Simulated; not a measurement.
Runs of the program on Gd2CCl2. Symmetry: P-3m1, No. 164, trigonal system. Conventional cell: a = 3.763 Å, b = 3.763 Å, c = 9.459 Å, α = 90.00°, β = 90.00°, γ = 120.00°. Gd (site symmetry 3m) has 3 C at 2.57 Å and 3 Cl at 2.81 Å as nearest neighbours. Cl (site symmetry 3m) has 3 Gd at 2.81 Å as nearest neighbours. C (site symmetry -3m) is surrounded by 6 Gd at 2.57 Å.

| level | U | hubbard projectors | double counting | gap on the mesh (eV) | pressure (GPa) | moment (μB) | relaxed volume (Å³/atom) |
| --- | --- | --- | --- | --- | --- | --- | --- |
| PBEsol+U | Gd f U = 4 eV | ortho-atomic (the default) | fll (the default) | 0.38 | 0.0 | 14.00 | 23.16 |
| PBEsol+U | Gd f U = 2 eV | ortho-atomic (the default) | fll (the default) | 0.38 | 0.0 | 14.00 | 23.11 |
| PBEsol+U | Gd f U = 3 eV | ortho-atomic (the default) | fll (the default) | 0.38 | 0.0 | 14.00 | 23.13 |
| PBEsol+U | Gd f U = 5 eV | ortho-atomic (the default) | fll (the default) | 0.39 | 0.0 | 14.00 | 23.18 |
| PBEsol+U | Gd f U = 1 eV | ortho-atomic (the default) | fll (the default) | 0.37 | 0.0 | 14.00 | 23.08 |
| PBEsol | - | - | - | 0.37 | 0.0 | 14.00 | (a) |
| PBEsol+U | Gd f U = 8 eV | ortho-atomic (the default) | fll (the default) | 0.38 | 0.0 | 14.00 | 23.24 |
| PBEsol+U | Gd f U = 6 eV | ortho-atomic (the default) | fll (the default) | 0.39 | 0.0 | 14.00 | (b) |

Alike in all rows: task relaxation of cell and atoms; potentials or basis built-in PAW; spin collinear, ferromagnetic start; cell relaxed; k mesh 8 × 8 × 3; cutoff (eV) 420; smearing fermi-dirac 0.05 eV.

**Question.** Fill in the values left out.

**Answer.** (a) 23.06; (b) 23.20.

Caveats: odd divisions of the mesh miss points on the zone boundary, where band edges often lie, so the gap on the mesh can be too wide; the plane-wave basis is chosen anew once the cell has moved, so the energies of steps on either side of that aren't comparable; spin-orbit coupling is left out, which moves the levels of the heavy elements; this functional lacks dispersion, which binds the layers, so the pressure and a relaxed spacing across them are unreliable; the PAW data sets come from PBE, with cores solved anew for the run's functional, which leaves a small shift of forces and pressure; the magnetic or orbital state may not be the lowest (some runs); without U or exact exchange the f levels are misplaced, which can shift volumes (some runs).

A k mesh can miss the band edges, and the runs leave out spin-orbit coupling on Gd.

Wall times with 5 atoms in the input: PBEsol cell relaxation, 1.9 min; PBEsol+U cell relaxation (7 runs), 2 to 2.4 min each. They ran on 2 threads of AMD EPYC 7R43 (Zen 3). Launch command: `dft run input.yaml --threads 2 --pin off --max-ram 5632MiB --backend cpu --events-out ev --progress --plain --runs-dir out`. The times give a sense of scale, and aren't a controlled comparison. The hosts were shared, so the times are rough. The program was a development build.
